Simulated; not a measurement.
## Structures of CdCl2: which is lowest?

Plane-wave DFT with scalar-relativistic PAW potentials, cutoff 420 eV, Γ-centred meshes chosen by cell and gap, Gaussian smearing with energies taken to zero width. Every cell was relaxed (cell and atoms) in a run of its own, within the symmetry of its start. Functional: PBE+D3(BJ).

Relaxed structures (starts from databases or built by putting these elements on another compound's sites):
A. P-4m2, 3 atoms in the computed cell, a = 4.046 Å, c = 5.243 Å; sites (symmetry × multiplicity) Cd -4m2 × 1, Cl 2mm. × 2; start: database
B. R-3m, 3 atoms in the computed cell, a = 3.858 Å, c = 17.536 Å; sites (symmetry × multiplicity) Cd -3m × 3, Cl 3m × 6; start: database

Q: Rank them by energy. Could pressure change the order?

A:
| structure | group | E − E(lowest) (meV/atom) | V (Å³/atom) | gap on mesh (eV) |
| --- | --- | --- | --- | --- |
| B | R-3m | 0.0 | 25.12 | 3.45 |
| A | P-4m2 | 83 | 28.61 | 2.98 |

B is lowest, 83 meV/atom under A. The lowest is also the densest of these, so pressure wouldn't bring one of the others in at first order. Other structures may lie lower than all of these, and vibrations aren't counted.

Time and hardware: of two timed runs behind this (PBE+D3(BJ) cell relaxation; inputs of 3 atoms), the shorter took 9.6 s of wall time and the longer 2.2 min, on 1 to 2 threads of Arm Neoverse N1 (where recorded). Some hosts were shared with other jobs. The program was a development build.
